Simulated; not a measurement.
# Cr3PtN (P1): convergence with n extra bands

Aim: find how far n extra bands must go before the results for Cr3PtN settle, at PBEsol. This setting moves, with any that are tied to it; all else stays.

Everything below comes from runs of the program. Logs are shortened: lines on timing, memory, paths and dates and some standing lists are left out, and cuts for length are marked.

### Step 1. The cell of the first run

The typed cell holds 5 atoms: a = 3.913 Å, b = 3.913 Å, c = 3.913 Å, α = 90.00°, β = 90.00°, γ = 90.00°.

The cell comes from a database or a generator and needn't be the stable form of this composition.

The cell isn't the ideal one: atoms moved at random, drawn with an rms of 0.05 Å.

### Step 2. With n extra bands 4

Contents of input.yaml:

```yaml
crystal:
  lattice:
    - [3.9133829233, 0.0, 0.0]
    - [0.0, 3.9133829233, 0.0]
    - [0.0, 0.0, 3.9133829233]
  atoms:
    - { symbol: Pt, position: [-0.005571, 0.002634, 0.006494] }
    - { symbol: Cr, position: [0.491664, 0.500766, -0.004766], spin: 3.0 }
    - { symbol: Cr, position: [0.003958, 0.511307, 0.505291], spin: 3.0 }
    - { symbol: Cr, position: [0.499505, 0.001478, 0.501216], spin: 3.0 }
    - { symbol: "N", position: [0.517055, 0.482247, 0.496914] }
hamiltonian:
  xc: pbesol
  pseudopotentials: { kind: paw }
magnetization:
  spin_polarized: true
kpoints:
  mp_grid: { grid: [5, 5, 5] }
scf:
  occupations: { method: cold, width: 0.05 }
  n_extra_bands: 4
output:
  forces: true
  stress: true
  eigenvalues: true
```

Potentials or basis: built-in PAW.

Started as:

```console
> dft run input.yaml --threads 2 --pin off --max-ram 5632MiB --backend cpu --events-out ev --progress --plain --runs-dir out
```

It took 94 s on 2 threads of Arm Neoverse V2, shared host; peak memory 0.99 GiB.

What came out:

```
Free energy            : -22811.7572 eV
Pressure               : -15.1 GPa
Largest force          : 1.213 eV/Å
Band gap on the k mesh : none (metal or under the smearing width)
Net moment             : 1.14 μB per cell
Absolute moment        : 5.41 μB per cell
Site moments           : Pt +0.04; Cr +1.33, +1.19, -1.59; N -0.01 μB
```

### Step 3. With n extra bands 8

input.yaml, as its differences from that of step 2:

```diff
@@ -20,3 +20,3 @@
   occupations: { method: cold, width: 0.05 }
-  n_extra_bands: 4
+  n_extra_bands: 8
 output:
```

Potentials or basis: built-in PAW.

Started as:

```console
> dft run input.yaml --threads 2 --pin off --max-ram 5632MiB --backend cpu --events-out ev --progress --plain --runs-dir out
```

Wall time 40 s (2 threads of Arm Neoverse V2, shared host); peak memory 0.53 GiB.

Results (log left out):

* Free energy: -22811.7572 eV
* Pressure: -15.1 GPa
* Largest force: 1.213 eV/Å
* Band gap on the k mesh: none (metal or under the smearing width)
* Net moment: 1.14 μB per cell
* Absolute moment: 5.41 μB per cell
* Site moments: Pt +0.04; Cr +1.33, +1.19, -1.59; N -0.01 μB

### Step 4. With n extra bands 16

input.yaml, as its differences from that of step 3:

```diff
@@ -20,3 +20,3 @@
   occupations: { method: cold, width: 0.05 }
-  n_extra_bands: 8
+  n_extra_bands: 16
 output:
```

Started as:

```console
> dft run input.yaml --threads 2 --pin off --max-ram 5632MiB --backend cpu --events-out ev --progress --plain --runs-dir out
```

It took 41 s on 2 threads of Arm Neoverse V2, shared host; peak memory 0.52 GiB.

It converged, with:

| Item | Value |
| --- | --- |
| Free energy | -22811.7572 eV |
| Pressure | -15.1 GPa |
| Largest force | 1.213 eV/Å |
| Band gap on the k mesh | none (metal or under the smearing width) |
| Net moment | 1.14 μB per cell |
| Absolute moment | 5.41 μB per cell |
| Site moments | Pt +0.04; Cr +1.33, +1.19, -1.59; N -0.01 μB |

### Step 5. With n extra bands 32

input.yaml, as its differences from that of step 4:

```diff
@@ -20,3 +20,3 @@
   occupations: { method: cold, width: 0.05 }
-  n_extra_bands: 16
+  n_extra_bands: 32
 output:
```

Potentials or basis: built-in PAW.

Started as:

```console
> dft run input.yaml --threads 2 --pin off --max-ram 5632MiB --backend cpu --events-out ev --progress --plain --runs-dir out
```

Standard output:

```text
Warning: RAYON_NUM_THREADS=2 ignored (pool sized by the plan → 2); use --threads N
scf.n_extra_bands = 32 over 33 filled bands (N_el = 65.0): the run solves 65 bands
Engine: dft, aarch64-unknown-linux-gnu
Pseudopotentials: kind: paw
Pseudopotential: Pt, paw, valence charge 18, recommended cutoff 420 eV (normal), Pt.paw
Pseudopotential: Cr, paw, valence charge 14, recommended cutoff 420 eV (normal), Cr.paw
Pseudopotential: N, paw, valence charge 5, recommended cutoff 420 eV (normal), N.paw
Functional definition: PBEsol
  exchange = pbesol_x
  correlation = pbesol_c
Crystal: 5 atoms, lattice volume = 59.932 Å³
Basis set: ecut = 420 eV, 1189 PW (Γ), exchange–correlation on 54×54×54 points (8 copies of the dense FFT grid, shifted against one another)
Bands: 65, of which v1, the nominal top of the filled ones, is band 33 counted from 1 (32 counted from 0)
Symmetry: 1 space group operations
Space group: P1 (ITA 1), of the structure as read, at distance tolerance 3.9e-5 Å
Magnetic group: BNS 1.1 (UNI 1), of the structure as read, at distance tolerance 3.9e-5 Å
k-points: 63 of 125 (time reversal used)
Non-local potential: Pt, projectors of the file, l = 0: 3, l = 1: 2, l = 2: 2, l = 3: 1
Non-local potential: Cr, projectors of the file, l = 0: 3, l = 1: 2, l = 2: 3, l = 3: 1
Non-local potential: N, projectors of the file, l = 0: 2, l = 1: 2, l = 2: 1
PAW form: soft (Blöchl's): semilocal exchange-correlation on the pseudo side does not see the compensation charge
PAW frozen core: Pt, regenerated for the run's functional, and the local potential with it (the file was generated under x = pbe(κ = 0.804, μ = 0.2195149727645171), c = pbe(β = 0.06672455060314922))
PAW frozen core: Cr, regenerated for the run's functional, and the local potential with it (the file was generated under x = pbe(κ = 0.804, μ = 0.2195149727645171), c = pbe(β = 0.06672455060314922))
PAW frozen core: N, regenerated for the run's functional, and the local potential with it (the file was generated under x = pbe(κ = 0.804, μ = 0.2195149727645171), c = pbe(β = 0.06672455060314922))
PAW one-centre angular grid: Pt, 590 points (default); XC on 64 Gauss nodes
PAW one-centre angular grid: Cr, 590 points (default); XC on 64 Gauss nodes
PAW one-centre angular grid: N, 110 points (default); XC on 64 Gauss nodes
[... 41 lines left out ...]
Absolute magnetization: 5.4094 μB (∫|ρ↑−ρ↓|, with the PAW one-centre terms)
Spin contamination: 1.6493 ħ² per cell (⟨S²⟩ above its minimum at these occupations)
Per-site moments (μB) at R_I (Å): [(0.04446286968985317, 1.1296444576129139), (1.3262686963049028, 0.8060213854252267), (1.191428746818959, 0.7875078889886394), (-1.5866443974023454, 0.7766391575772977), (-0.008003029454846348, 0.7766391575772977)]
Free energy (F): -22811.757219 eV
Harris-Foulkes:  -22811.757219 eV  (|F-HF|=3.65e-8)
Internal energy: -22811.757448 eV  (E = F + TS)
E sigma→0 (E₀):  -22811.757295 eV
Entropy (-TS):   0.000229 eV (0.046 meV/atom)
Fermi energy:    18.201367 eV
Step filling:    the computed levels leave a gap of 0.0061 eV = 0.1 smearing widths at the electron count; against every level under it full and every level over it empty, smearing changes F+E_penalty+E_count by +0.192 meV and its σ→0 estimate by +0.116 meV
--- Per-component energies (eV) ---
  E_band       = -671.968874
  E_kinetic    = 1793.272201
  E_local      = -5599.857623  (includes V_loc(G=0)·N_el)
  E_nonlocal   = 489.122885
  E_hartree    = 2290.896726
  E_xc         = -734.815442
  E_vxc        = -909.978504  (∫ρ·V_xc dr)
  E_paw        = -12940.544471  (= ΣΔE_a)
  E_vpaw       = -1026.320074  (= ΣTr[D̂ρ^β])
  E_aug_tail   = 0.001319  (compensation charges beyond the density's cutoff)
  E_ewald      = -8110.628120
  E_core_change = 0.795079  (= ΣΔE_core)
  E_smearing   = 0.000229  (= −TS)
  E_closure    = 0.000000  (closes the sum)
  Σ components = -22811.757219   (vs F -22811.757219, Δ=0.00e0)
--- Forces (eV/Å), atoms counted from 1 ---
  atom   1  Pt     0.17455342    -0.03169804    -0.16295731
  atom   2  Cr     0.18958497     0.02864813     0.22563384
  atom   3  Cr     0.41676163    -0.07542302    -0.07622501
  atom   4  Cr    -0.05039636    -0.88967710     0.02773874
  atom   5  N     -0.73051067     0.96814449    -0.01419727
  max |Σ_I F_I| component: 7.02e-6 eV/Å
--- Stress (GPa, compression-positive) ---
      -15.788402       0.395108       0.054513
        0.395092     -14.118750      -0.018792
        0.054513      -0.018797     -15.486099
  P = ⅓ Tr σ = -15.1311 GPa (-151.311 kbar)
--- Band table (eV; the first three rows and the last of 126) ---
  k-point 0 ↑: bands = ["-80.5316", "-54.1772", "-54.0865", "-52.2669", "-34.7064", "-34.6741", "-34.6715", "-25.7844", "-25.7364", "-25.6176", "-25.5426", "-25.5167", "-25.4612", "-24.1021", "-23.6081", "-23.6028", "1.1920", "10.8101", "12.8308", "13.0249", "13.2745", "13.3176", "13.6032", "13.6759", "13.9049", "13.9707", "16.2374", "16.4869", "16.5540", "17.6785", "17.8687", "18.5609", "19.0415", "19.0781", "19.1260", "19.1454", "20.0317", "20.1105", "20.1220", "20.3292", "21.8737", "22.6821", "22.7954", "22.8092", "27.8542", "27.8788", "29.5316", "29.8231", "29.8468", "30.2251", "34.3910", "34.5286", "34.5473", "34.6043", "35.6549", "35.8684", "35.9364", "37.6801", "37.8451", "41.4403", "44.1194", "44.1703", "44.5027", "45.1578", "45.4170"]
  k-point 1 ↑: bands = ["-80.5316", "-54.1746", "-54.0889", "-52.2670", "-34.7062", "-34.6745", "-34.6713", "-25.7748", "-25.7186", "-25.6117", "-25.5470", "-25.5349", "-25.4745", "-24.1047", "-23.6099", "-23.6060", "1.3811", "10.9905", "12.6103", "12.9764", "13.0677", "13.1056", "13.3844", "13.7676", "14.3492", "14.4208", "16.3112", "16.3412", "16.7537", "17.6052", "17.8717", "18.2784", "18.3873", "18.9173", "19.0800", "19.1073", "19.5610", "19.7925", "19.8065", "20.1199", "21.7471", "22.2632", "23.6947", "23.8385", "27.6963", "28.8279", "29.3158", "29.5868", "29.8331", "31.5140", "33.4396", "34.0149", "34.1887", "34.5632", "36.2089", "36.6009", "36.7256", "38.2515", "39.5438", "41.9324", "42.8583", "43.0419", "44.7003", "45.0249", "45.3023"]
  k-point 2 ↑: bands = ["-80.5315", "-54.1701", "-54.0932", "-52.2671", "-34.7057", "-34.6753", "-34.6709", "-25.7571", "-25.6774", "-25.5998", "-25.5771", "-25.5557", "-25.4983", "-24.1090", "-23.6154", "-23.6086", "1.7193", "10.6420", "12.5832", "12.6191", "12.8013", "13.4433", "14.0272", "14.0965", "15.0869", "15.1185", "15.9818", "16.2312", "16.3415", "16.5742", "17.4175", "17.9416", "18.1460", "18.5384", "18.8233", "18.9541", "19.0807", "19.1728", "19.5134", "20.1058", "21.9562", "22.2340", "25.1540", "25.1768", "27.3106", "28.8147", "29.3594", "29.5808", "30.1149", "31.4596", "33.8072", "33.8438", "34.3857", "36.1742", "36.8161", "37.8901", "37.9641", "38.9342", "40.5286", "40.8111", "41.1913", "41.7488", "43.3446", "44.7512", "44.8533"]
  k-point 62 ↓: bands = ["-80.5010", "-54.2961", "-52.5901", "-52.5215", "-34.6518", "-34.6472", "-34.6456", "-25.8690", "-25.7383", "-25.7358", "-24.4984", "-24.3073", "-24.0660", "-23.9097", "-23.8198", "-23.7588", "2.1027", "10.9069", "11.8357", "12.0705", "13.1547", "14.0903", "14.1707", "14.4119", "14.7113", "14.8630", "15.6900", "16.4612", "16.6798", "16.8249", "17.5625", "17.8977", "18.4257", "18.8208", "18.9691", "19.3464", "19.7661", "19.9188", "20.3591", "20.9039", "22.4703", "22.8765", "23.1980", "25.4756", "27.3125", "27.6493", "29.5640", "31.1382", "31.9263", "32.1082", "33.1265", "33.9779", "35.2385", "36.0958", "36.3160", "36.8932", "37.9050", "39.2271", "39.8786", "41.9891", "42.4432", "43.6473", "43.8463", "44.4294", "45.0390"]
```

It took 53 s on 2 threads of Arm Neoverse V2, shared host; peak memory 0.62 GiB.

Results:

| Quantity | Value |
| --- | --- |
| Free energy | -22811.7572 eV |
| Pressure | -15.1 GPa |
| Largest force | 1.213 eV/Å |
| Band gap on the k mesh | none (metal or under the smearing width) |
| Net moment | 1.14 μB per cell |
| Absolute moment | 5.41 μB per cell |
| Site moments | Pt +0.04; Cr +1.33, +1.19, -1.59; N -0.01 μB |

### Step 6. The series at a glance

| n extra bands | energy less the tightest run, at zero smearing (meV/atom) | SCF cycles | CPU time (s) | peak memory (GiB) |
| --- | --- | --- | --- | --- |
| 4 | 0.00 | 42 | 180 | 0.99 |
| 8 | 0.00 | 27 | 78 | 0.53 |
| 16 | 0.00 | 25 | 81 | 0.52 |
| 32 | 0.00 | 25 | 100 | 0.62 |

Against the tightest run, the energy stays within 1 meV/atom from 4 on. The tightest run that finished is the yardstick and may itself not be fully converged.

Caveats: only a ferromagnetic start was run, and an antiferromagnetic order may lie lower in energy; the PAW data sets come from PBE, with cores solved anew for the run's functional, which leaves a small shift of forces and pressure; the starting moments weren't kept.
